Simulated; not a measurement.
GeP: strain energy, fitted

GeP, I4mm, a = 3.536 Å, c = 5.715 Å. The structure is a COD entry; whether it is the stable form wasn't checked. The program: r2SCAN, PAW, 500 eV, Γ-centred 12×12×8 mesh on 4 atoms, Gaussian smearing 0.10 eV; no spin polarisation. Series: biaxial strain in the a-b plane, c and atoms relaxed; x is the strain in per cent. y is the free energy over the unstrained cell, V0 = 17.866 Å³/atom.

```tsv
x (%)	y (meV/atom)
-6.0	136.54
-4.0	58.82
-2.0	?
0.0	0.00
2.0	10.69
4.0	41.40
```

Task: Fit y = c2 x² + c3 x³ to the other rows, turn c2 into a modulus, and predict the missing energy.

Result: Least squares on the rows shown. y = 3.0842 x² − 0.12088 x³. In eV per unit strain² c2 is 30.84; M is the biaxial modulus (E = M V0 ε²): 30.84 × 160.2 / (17.866) = 277 GPa. With a term in x⁴ added, the coefficient of x² becomes 3.228, 5 % more, which shows how far this figure hangs on the form. At x = -2.0 the fit asked for gives 13.30 meV/atom. The run gave 14.14 meV/atom, so the fit is 0.84 meV/atom too low, within the rms miss on the fitted rows (0.99 meV/atom).

Wall time of the runs with 4 atoms in the input, where recorded: r2SCAN single point, 23 s; r2SCAN cell relaxation (5 runs), 87 s to 2.4 min each. They ran on one thread (processor not recorded). This isn't a like-for-like benchmark. The program was a development build.
